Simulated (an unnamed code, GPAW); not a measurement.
## A script for ZrSeS (GLLB-SC)

These are simulated results from GPAW 26.7.0, not measurements. The cell began as a database structure and was relaxed with r2SCAN+rVV10 in plane waves (unnamed code). It may be hypothetical. All runs are without spin polarisation.

The symmetry is P3m1 (No. 156, trigonal); a = 3.731 Å, c = 6.027 Å in the conventional setting, 24.22 Å³ an atom. Around Zr lie 3 S at 2.56 Å and 3 Se at 2.69 Å; around Se lie 3 Zr at 2.69 Å; around S lie 3 Zr at 2.56 Å.

GLLB-SC is a model potential. Its fundamental gap is the Kohn-Sham gap plus a derivative discontinuity, which the script evaluates at the band edges among the listed k points. Its total energy isn't variational and serves nothing here.

Input script:

```python
import json
from ase import Atoms
from gpaw import GPAW, PW, FermiDirac

atoms = Atoms(['Zr', 'Se', 'S'],
              cell=[[3.73077057, 0.0, 0.0], [-1.86538528, 3.23094209, 0.0], [0.0, 0.0, 6.02703982]],
              scaled_positions=[[0.666666667, 0.333333333, 0.012778227], [0.333333333, 0.666666667, 0.744094355], [0.0, 0.0, 0.243127428]],
              pbc=True)
calc = GPAW(mode=PW(400), xc='GLLBSC', kpts={'size': (6, 6, 4), 'gamma': True},
            occupations=FermiDirac(0.02), maxiter=100, legacy_gpaw=True, txt='gpaw.txt')
atoms.calc = calc
res = {'energy': atoms.get_potential_energy(force_consistent=True)}
res['electrons'] = calc.get_number_of_electrons()
res['k'] = calc.get_ibz_k_points().tolist()
res['levels'] = [calc.get_eigenvalues(kpt=i).tolist() for i in range(len(res['k']))]
points = [[0.0, 0.0, 0.0], [0.5, 0.0, 0.0], [0.333333, 0.333333, 0.0], [0.0, 0.0, 0.5], [0.5, 0.0, 0.5], [0.333333, 0.333333, 0.5], [0.0, 0.5, 0.5]]
bands = calc.fixed_density(kpts=points, symmetry='off', nbands=round(res['electrons']) // 2 + 6, convergence={'bands': -2}, txt='bands.txt')
res['points'] = [bands.get_eigenvalues(kpt=i).tolist() for i in range(len(points))]
homo, lumo = bands.get_homo_lumo()
potential = calc.hamiltonian.xc.response.calculate_discontinuity_potential(homo, lumo)
res['discontinuity'] = bands.hamiltonian.xc.response.calculate_discontinuity(potential)
json.dump(res, open('results.json', 'w'))
print('free energy (eV):', round(res['energy'], 5))
```

Command: `python run.py`.

The log gpaw.txt, trimmed of paths, versions and times, then the last line on the terminal. An iter line gives the energy in eV and the logarithms of the changes of orbitals (plane waves alone) and density (c: converged):

```
___ ___ ___ _ _ _
 |   |   |_  | | | |

 | | | | | . | | | |

 |__ |  _|___|_____|  26.7.0
 |___|_|

Input parameters:
  kpts: {gamma: True,
         size: (6, 6, 4)}
  maxiter: 100
  mode: {ecut: 400.0,
         name: pw}
  occupations: {fixmagmom: False,
                name: fermi-dirac,
                width: 0.02}
  xc: GLLBSC

System changes: positions, numbers, cell, pbc, initial_charges, initial_magmoms

Initialize ...

species:
  Zr:
    name:    Zirconium
    Z:       40.0
    valence: 12
    core:    28
    charge:  0.0  # [|e|]
    compensation charges:
      type: gauss
      rc: 0.40  # [Å]
      lmax: 2
    cutoffs:
      filter: 2.39  # [Å]
      core: 1.59  # [Å]
    projectors
    | kind |    occ | energy [eV] | rcut [Å] |

    |------|--------|-------------|----------|

    |   4s |  2.000 |     -54.225 |    1.323 |

    |   5s |  2.000 |      -5.327 |    1.323 |

    |   4p |  6.000 |     -32.363 |    1.334 |

    |   5p |  0.000 |      -2.090 |    1.334 |

    |   4d |  2.000 |      -4.018 |    1.244 |

    |    d |        |      23.193 |    1.244 |

    Using partial waves for Zr as LCAO basis

  Se:
    name:    Selenium
    Z:       34.0
    valence: 6
    core:    28
    charge:  0.0  # [|e|]
    compensation charges:
      type: gauss
      rc: 0.27  # [Å]
      lmax: 2
    cutoffs:
      filter: 1.77  # [Å]
      core: 2.61  # [Å]
    projectors
    | kind |    occ | energy [eV] | rcut [Å] |

    |------|--------|-------------|----------|

    |   4s |  2.000 |     -19.929 |    0.847 |

    |   4p |  4.000 |      -9.440 |    1.005 |

    |    s |        |       7.282 |    0.847 |

    |    p |        |      17.771 |    1.005 |

    |    d |        |       0.000 |    0.847 |

    Using partial waves for Se as LCAO basis

  S:
    name:    Sulfur
    Z:       16.0
    valence: 6
    core:    10
    charge:  0.0  # [|e|]
    compensation charges:
      type: gauss
      rc: 0.24  # [Å]
      lmax: 2
    cutoffs:
      filter: 1.77  # [Å]
      core: 1.66  # [Å]
    projectors
    | kind |    occ | energy [eV] | rcut [Å] |

    |------|--------|-------------|----------|

    |   3s |  2.000 |     -20.260 |    0.974 |

    |   3p |  4.000 |     -10.120 |    0.979 |

    |    s |        |       6.952 |    0.974 |

    |    p |        |      17.091 |    0.979 |

    |    d |        |       0.000 |    0.900 |

    Using partial waves for S as LCAO basis

Reference energy: -174734.779281  # eV

Spin-paired calculation

Convergence criteria:
 Maximum [total energy] change in last 3 cyles: 0.0005 eV / valence electron
 Maximum integral of absolute [dens]ity change: 0.0001 electrons / valence electron
 Maximum integral of absolute [eigenst]ate change: 4e-08 eV^2 / valence electron
 Maximum number of scf [iter]ations: 100
 (Square brackets indicate name in SCF output, whereas a 'c' in
 the SCF output indicates the quantity has converged.)

Symmetries present (total): 1

  ( 1  0  0)
  ( 0  1  0)
  ( 0  0  1)

144 k-points: 6 x 6 x 4 Monkhorst-Pack grid + [1/12,1/12,1/8]
76 k-points in the irreducible part of the Brillouin zone
       k-points in crystal coordinates                weights
   0:     0.00000000    0.00000000    0.00000000          1/144
   1:     0.00000000    0.00000000    0.25000000          2/144
   2:     0.00000000    0.00000000    0.50000000          1/144
   3:     0.00000000    0.16666667   -0.25000000          2/144
   4:     0.00000000    0.16666667    0.00000000          2/144
   5:     0.00000000    0.16666667    0.25000000          2/144
   6:     0.00000000    0.16666667    0.50000000          2/144
   7:     0.00000000    0.33333333   -0.25000000          2/144
   8:     0.00000000    0.33333333    0.00000000          2/144
   9:     0.00000000    0.33333333    0.25000000          2/144
          ...
  75:     0.50000000    0.50000000    0.50000000          1/144

Wave functions: Plane wave expansion
  Cutoff energy: 400.000 eV
  Number of coefficients (min, max): 1292, 1350
  Pulay-stress correction: 0.000000 eV/Ang^3 (de/decut=0.000000)
  Using FFTW library
  ScaLapack parameters: grid=1x1, blocksize=None
  Wavefunction extrapolation:
    Improved wavefunction reuse through dual PAW basis

Occupation numbers: Fermi-Dirac:
  width: 0.0200  # eV

Eigensolver
   Davidson(niter=2)

Densities:
  Coarse grid: 18*18*28 grid
  Fine grid: 36*36*56 grid
  Total Charge: 0.000000

Density mixing:
  Method: separate
  Backend: msr1
  Linear mixing parameter: 0.05
  old densities: 10
  Width of damping distribution: 1.1
  Damping of long wavelength oscillations: 20

Hamiltonian:
  XC and Coulomb potentials evaluated on a 36*36*56 grid
  Using the GLLBSC Exchange-Correlation functional
  External potential:
    NoExternalPotential

XC parameters: GLLBSC functional being used consists of
  -----------------------------------------------------------------------
  | Weight | Module     | Description                                   |

  -----------------------------------------------------------------------
  |  1.000 | SCREENING  | GGA_X_PBE_SOL with 2 nearest neighbor stencil |

  |  1.000 | RESPONSE   | eps=0.0500 eV                                 |

  |  1.000 | XC         | GGA_C_PBE_SOL with 2 nearest neighbor stencil |

  -----------------------------------------------------------------------

Total number of cores used: 1

Number of atoms: 3
Number of atomic orbitals: 21
Number of bands in calculation: 19
Number of valence electrons: 24
Bands to converge: occupied

... initialized

Initializing position-dependent things.

Density initialized from atomic densities
Creating initial wave functions:
  19 bands from LCAO basis set
Positions:
   0 Zr     1.865385    1.076981    0.077015    ( 0.0000,  0.0000,  0.0000)
   1 Se     0.000000    2.153961    4.484686    ( 0.0000,  0.0000,  0.0000)
   2 S      0.000000    0.000000    1.465339    ( 0.0000,  0.0000,  0.0000)

Unit cell:
           periodic     x           y           z      points  spacing
  1. axis:    yes    3.730771    0.000000    0.000000    18     0.1795
  2. axis:    yes   -1.865385    3.230942    0.000000    18     0.1795
  3. axis:    yes    0.000000    0.000000    6.027040    28     0.2153

  Lengths:   3.730771   3.730771   6.027040
  Angles:   90.000000  90.000000 120.000000

Effective grid spacing dv^(1/3) = 0.2001

iter:   1   -23.372711
iter:   2   -23.150350   -0.75  -1.00
iter:   3   -23.490769   -0.57  -0.97
iter:   4   -21.048270   -0.94  -0.85
iter:   5   -20.926772   -1.98  -1.15
iter:   6   -20.587844   -1.28  -1.33
iter:   7   -20.415511   -2.03  -1.68
iter:   8   -20.395180   -2.77  -2.02
iter:   9   -20.386528   -3.64  -2.38
iter:  10   -20.399320   -3.96  -2.97
iter:  11   -20.387683   -4.37  -2.89
iter:  12   -20.386020   -5.30  -3.48
iter:  13   -20.387635c  -6.03  -3.60
iter:  14   -20.387526c  -7.02  -4.23c
iter:  15   -20.387488c  -7.71c -4.29c

Converged after 15 iterations.

Energy contributions relative to reference atoms: (reference = -174734.779281)

Kinetic:        +61.894973
Potential:      -61.844675
External:        +0.000000
XC:             -20.820503
Entropy (-ST):   -0.000000
Local:           +0.382716
SIC:             +0.000000
--------------------------
Free energy:    -20.387488
Extrapolated:   -20.387488

GLLBSC response reference energy: 4.39284 eV (from HOMO)

Showing only first 2 kpts
 Kpt  Band  Eigenvalues  Occupancy
  0    10      4.39280    2.00000
  0    11      4.39280    2.00000
  0    12      6.19274    0.00000
  0    13      6.19408    0.00000

  1    10      4.31767    2.00000
  1    11      4.31767    2.00000
  1    12      6.17544    0.00000
  1    13      6.17676    0.00000

Fermi level: 5.04918

Gap: 1.068 eV
Transition (v -> c):
  (s=0, k=0, n=11, [0.00, 0.00, 0.00]) -> (s=0, k=13, n=12, [0.00, 0.50, 0.50])
Direct/indirect transitions are different
Direct gap: 1.800 eV
Transition at: (s=0, k=0, n=11, [0.00, 0.00, 0.00])

free energy (eV): -20.38749
```

The gap in the log is over the mesh alone; results.json adds the listed points. GLLB-SC gives a gap of 1.49 eV (1.068 eV Kohn-Sham over the listed points plus 0.426 eV discontinuity). On the same cell, plane-wave PBE (unnamed code, 12×12×4 k points and the special points) gives a gap of 0.61 eV and r2SCAN a gap of 0.93 eV; on shared hosts these took about 10 and 22 core-seconds on the 3-atom cell. Semilocal gaps usually lie below measured ones.

Spin-orbit coupling is left out.
